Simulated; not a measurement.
# TaSe2 (P6_3/mmc): magnetic orders compared, part 2 of 2

Aim: at the geometry relaxed with parallel moments, start TaSe2 (P6_3/mmc) in several magnetic orders and compare their energies.

DFT PBE, scalar-relativistic, plane waves, PAW. The runs add the D3(BJ) dispersion term to the functional named.

## (4) Antiferromagnetic, propagation vector (0, 0, 1/2)

Input file input.yaml:

```yaml
crystal:
  lattice:
    - [3.4233259537, 0.0, 0.0]
    - [-1.7116629769, 2.9646872413, 0.0]
    - [0.0, 0.0, 24.6647144341]
  atoms:
    - { symbol: Ta, position: [0.0, 0.0, 0.125], spin: 1.0 }
    - { symbol: Ta, position: [0.0, 0.0, 0.375], spin: 1.0 }
    - { symbol: Se, position: [0.3333333333, 0.6666666667, 0.1930841268] }
    - { symbol: Se, position: [0.6666666667, 0.3333333333, 0.4430841268] }
    - { symbol: Se, position: [0.6666666667, 0.3333333333, 0.3069158732] }
    - { symbol: Se, position: [0.3333333333, 0.6666666667, 0.0569158732] }
    - { symbol: Ta, position: [0.0, 0.0, 0.625], spin: -1.0 }
    - { symbol: Ta, position: [0.0, 0.0, 0.875], spin: -1.0 }
    - { symbol: Se, position: [0.3333333333, 0.6666666667, 0.6930841268] }
    - { symbol: Se, position: [0.6666666667, 0.3333333333, 0.9430841268] }
    - { symbol: Se, position: [0.6666666667, 0.3333333333, 0.8069158732] }
    - { symbol: Se, position: [0.3333333333, 0.6666666667, 0.5569158732] }
basis:
  ecutwfc: 420
  ecutrho_ratio: 4
kpoints:
  mp_grid: { grid: [8, 8, 1] }
hamiltonian:
  xc: pbe
  dispersion: d3bj
scf:
  occupations: { method: gaussian, width: 0.05 }
  lower_state_search: "off"
output:
  forces: true
  stress: true
  eigenvalues: true
  populations: true
magnetization:
  spin_polarized: true
```

Started as:

```sh
$ dft run input.yaml --threads 4 --pin off --max-ram 10240MiB --backend cpu --events-out ev --progress --plain --runs-dir out
```

Standard output, shortened:

```text
Warning: RAYON_NUM_THREADS=4 ignored (pool sized by the plan → 4); use --threads N
[...]
Pseudopotentials: kind: paw
Pseudopotential: Ta, paw, valence charge 13, recommended cutoff 420 eV (normal), Ta.paw
Pseudopotential: Se, paw, valence charge 16, recommended cutoff 420 eV (normal), Se.paw
Functional definition: PBE
[...]
Crystal: 12 atoms, lattice volume = 250.324 Å³
Basis set: ecut = 420 eV, 4871 PW (Γ), exchange–correlation on 48×48×360 points (8 copies of the dense FFT grid, shifted against one another)
Bands: 111, of which v1, the nominal top of the filled ones, is band 90 counted from 1 (89 counted from 0)
Symmetry: 12 space group operations
Space group: P-3m1 (ITA 164), of the structure as read, at distance tolerance 6.3e-5 Å
Magnetic group: BNS 164.90 (UNI 1320), of the structure as read, at distance tolerance 6.3e-5 Å
k-points: 10 of 64
[...]
Starting moments: Σ|m| = 4 μB on 4 of 12 sites
Starting magnetic order: antiferromagnet; a translation exchanges its spin sublattices: spin-degenerate at every k-point
[...]
WARN: the starting moments were not kept: the SCF closed with an absolute magnetisation of 1.0e-4 μB, where they sum to 4 μB in size (4 sites). That is at most 0.1 of that sum. Measured as dr2_m measures the in/out step, that magnetisation stands 3.8e-10 eV from none, at or under the [...]
  atom   2  Ta     0.00000000     0.00000000    -0.00002544
  atom   3  Se     0.00000000     0.00000000     0.00828002
  atom   4  Se     0.00000000    -0.00000000     0.00826892
  atom   5  Se    -0.00000000    -0.00000000    -0.00828002
  atom   6  Se     0.00000000     0.00000000    -0.00826892
  atom   7  Ta     0.00000000    -0.00000000     0.00002544
  atom   8  Ta     0.00000000     0.00000000    -0.00002544
[...]
--- Stress (GPa, compression-positive) ---
        0.025054      -0.000000       0.000000
        0.000000       0.025054       0.000000
        0.000000       0.000000       0.346223
  P = ⅓ Tr σ = 0.1321 GPa (1.321 kbar)
--- Band table (eV; the first three rows and the last of 20) ---
[...]
--- Löwdin populations: 12 sites ---
  site symbol       q [e]    m [muB]
     0     Ta     12.5216    -0.0000
     1     Ta     12.5216    -0.0000
     2     Se     16.1472    -0.0000
     3     Se     16.1472    -0.0000
     4     Se     16.1472    -0.0000
     5     Se     16.1472    -0.0000
     6     Ta     12.5216     0.0000
     7     Ta     12.5216     0.0000
     8     Se     16.1472     0.0000
     9     Se     16.1472     0.0000
    10     Se     16.1472     0.0000
    11     Se     16.1472     0.0000
  spilling = 0.004088 (of n_electrons = 180.000000)
```

Run time: 18 s. Hardware: 4 threads of AMD EPYC (Zen 3), shared host; peak memory 1.1 GiB.

Read off: volume 20.860 Å³/atom, pressure 0.13 GPa, metallic, no moment left.

In this order, neighbours among magnetic atoms: 6 of 6 parallel, 7 of 8 parallel (shell by shell, nearest first).

## (5) No spin polarisation

Input file input.yaml:

```yaml
crystal:
  lattice:
    - [3.4233259537, 0.0, 0.0]
    - [-1.7116629769, 2.9646872413, 0.0]
    - [0.0, 0.0, 12.3323572171]
  atoms:
    - { symbol: Ta, position: [0.0, 0.0, 0.25] }
    - { symbol: Ta, position: [0.0, 0.0, 0.75] }
    - { symbol: Se, position: [0.3333333333, 0.6666666667, 0.3861682536] }
    - { symbol: Se, position: [0.6666666667, 0.3333333333, 0.8861682536] }
    - { symbol: Se, position: [0.6666666667, 0.3333333333, 0.6138317464] }
    - { symbol: Se, position: [0.3333333333, 0.6666666667, 0.1138317464] }
basis:
  ecutwfc: 420
  ecutrho_ratio: 4
kpoints:
  mp_grid: { grid: [10, 10, 4] }
hamiltonian:
  xc: pbe
  dispersion: d3bj
scf:
  occupations: { method: gaussian, width: 0.05 }
output:
  forces: true
  stress: true
  eigenvalues: true
```

Started as:

```sh
$ dft run input.yaml --threads 4 --pin off --max-ram 10240MiB --backend cpu --events-out ev --progress --plain --runs-dir out
```

Standard output, shortened:

```text
Warning: RAYON_NUM_THREADS=4 ignored (pool sized by the plan → 4); use --threads N
[...]
[... 4 set-up lines as earlier in the session ...]
[...]
Crystal: 6 atoms, lattice volume = 125.162 Å³
Basis set: ecut = 420 eV, 2441 PW (Γ), exchange–correlation on 48×48×180 points (8 copies of the dense FFT grid, shifted against one another)
Bands: 54, of which v1, the nominal top of the filled ones, is band 45 counted from 1 (44 counted from 0)
Symmetry: 24 space group operations
Space group: P63/mmc (ITA 194), of the structure as read, at distance tolerance 5.0e-5 Å
k-points: 42 of 400
[...]
SCF iter   1: F=—  HF=-41748.355767 eV  |F-HF|=—  |Δ(HF+E_count)|=         —  Δρ=3.63e-3  dr2=2.04e-2  ethr=1.77e-3  ⟨swp⟩=5.6  Hψ=8451  notcnv=0  defer=43
[...]
SCF iter   7: F=-41748.364709 eV  HF=-41748.364709 eV  |F-HF|=2.20e-9  |Δ(HF+E_count)|=   1.16e-8  Δρ=1.20e-6  dr2=1.63e-9  ethr=4.22e-11  ⟨swp⟩=2.0  Hψ=8011  notcnv=0
[...]
SCF converged after 7 iterations
Free energy (F): -41748.364709 eV
[...]
E sigma→0 (E₀):  -41748.361738 eV
Entropy (-TS):   -0.005943 eV (-0.991 meV/atom)
Fermi energy:    12.071472 eV
[...]
--- Forces (eV/Å), atoms counted from 1 ---
  atom   1  Ta     0.00000000     0.00000000     0.00000000
  atom   2  Ta    -0.00000000    -0.00000000    -0.00000000
  atom   3  Se    -0.00000000     0.00000000     0.00138777
  atom   4  Se     0.00000000    -0.00000000     0.00138777
  atom   5  Se     0.00000000    -0.00000000    -0.00138777
  atom   6  Se     0.00000000     0.00000000    -0.00138777
[...]
--- Stress (GPa, compression-positive) ---
       -0.015356       0.000000       0.000000
        0.000000      -0.015356      -0.000000
        0.000000      -0.000000       0.035496
  P = ⅓ Tr σ = 0.0016 GPa (0.016 kbar)
--- Band table (eV; the first three rows and the last of 42) ---
[...]
```

Wall time 6.9 s (4 threads of AMD EPYC (Zen 3), shared host); peak memory 0.63 GiB.

In short: volume 20.860 Å³/atom, pressure 0.00 GPa, no gap.

## (6) The orders side by side

Orders of one name are numbered as they were run above.

| order | above the lowest (meV/atom) | largest moment (μB) | pressure (GPa) | gap on the mesh (eV) | order kept |
| --- | --- | --- | --- | --- | --- |
| ferromagnetic | 0.0 | 0.00 | 0.0 | 0.00 | no |
| antiferromagnetic, in the cell as typed | 0.0 | 0.00 | 0.0 | 0.00 | no |
| antiferromagnetic, propagation vector (0, 0, 1/2) | 0.0 | 0.00 | 0.1 | 0.00 | no |
| no spin polarisation | 0.0 | 0.00 | 0.0 | 0.00 | yes |

The first row is the run of the earlier session that started with parallel moments (-6958.0603 eV/atom). A larger cell is measured against the parallel state in that same cell where that was run, so that mesh errors cancel.

The work goes on in this order: no spin polarisation, the lowest.

## (7) Seeking zero pressure in the chosen order

input.yaml: that of step 5 with these lines changed.

```diff
@@ -26 +26,5 @@
   eigenvalues: true
+relax:
+  f_tol: 0.01
+  max_steps: 30
+  cell: { stress_tol: 0.05 }
```

Started as:

```sh
$ dft run input.yaml --threads 4 --pin off --max-ram 10240MiB --backend cpu --events-out ev --progress --plain --runs-dir out
```

Standard output, shortened:

```text
Warning: RAYON_NUM_THREADS=4 ignored (pool sized by the plan → 4); use --threads N
[...]
[... 4 set-up lines as earlier in the session ...]
[...]
Crystal: 6 atoms, lattice volume = 125.162 Å³
Basis set: ecut = 420 eV, 2441 PW (Γ), exchange–correlation on 48×48×180 points (8 copies of the dense FFT grid, shifted against one another)
Bands: 54, of which v1, the nominal top of the filled ones, is band 45 counted from 1 (44 counted from 0)
[... 2 set-up lines as earlier in the session ...]
k-points: 42 of 400
[...]
       -0.015345       0.000000       0.000000
        0.000000      -0.015345      -0.000000
        0.000000      -0.000000       0.035496
  P = ⅓ Tr σ = 0.0016 GPa (0.016 kbar)
--- Band table (eV; the first three rows and the last of 42) ---
[...]
--- Relaxed structure (1 steps of the walk, 1 accepted, 1 SCFs on fresh bases) ---
  F+E_penalty+E_count = -41748.36470906 eV   max|allowed force component| = 1.392e-3 eV/Å   (the final SCF, on the basis selected at the relaxed cell)
  cell:  # Å, volume = 125.1622 Å³
    - [3.423325953677604, 2.886749569132193e-11, 0.0]
    - [-1.711662976863802, 2.964687241304962, 0.0]
    - [0.0, 0.0, 12.3323572171]
  atoms:
    - { symbol: Ta, position: [0.0, 0.0, 0.25] }
    - { symbol: Ta, position: [0.0, 0.0, 0.7500000000000001] }
    - { symbol: Se, position: [0.3333333333333333, 0.6666666666666666, 0.3861682536] }
    - { symbol: Se, position: [0.6666666666666665, 0.3333333333333333, 0.8861682536] }
    - { symbol: Se, position: [0.6666666666666665, 0.3333333333333333, 0.6138317464000002] }
    - { symbol: Se, position: [0.3333333333333333, 0.6666666666666666, 0.11383174640000002] }
```

Wall time 16 s (4 threads of AMD EPYC (Zen 3), shared host); peak memory 0.65 GiB.

The steps of the relaxation:

| step | energy from step 1 (meV/atom) | largest force component (eV/Å) | pressure (GPa) | volume (Å³/atom) |
| --- | --- | --- | --- | --- |
| 1 | 0.0 | 0.001 | 0.00 | 20.860 |
| 2 | 0.0 | 0.001 | 0.00 | 20.860 |

Step 1 is the start. Step 2 repeats the geometry before it on a plane-wave basis chosen anew for the final cell, which leaves the energy as it was. The run keeps the 24 symmetry operations that it found, so it can't reach a distortion that breaks them.

Result: volume 20.860 Å³/atom, pressure 0.00 GPa, no gap.

## (8) Outcome

The summary covers parts 1 to 2.

| quantity | value |
| --- | --- |
| orders tried | 4 |
| lowest | no spin polarisation |
| largest moment there | 0.00 μB |
| volume in the chosen order | 20.86 Å³/atom at 0.00 GPa |

**Reading.** Of the orders that kept their pattern, the lowest is: no spin polarisation. Where the order wasn't kept, moments died or turned during the run, so that row belongs to another state than the one started. Only these orders were tried, at zero temperature; the one found in experiment may not be among them. Spin–orbit coupling is left out, though the cell holds Ta; in elements this heavy it can shift levels and gaps by tenths of an eV. A run loses the moments it was seeded with; other starts can end magnetic.
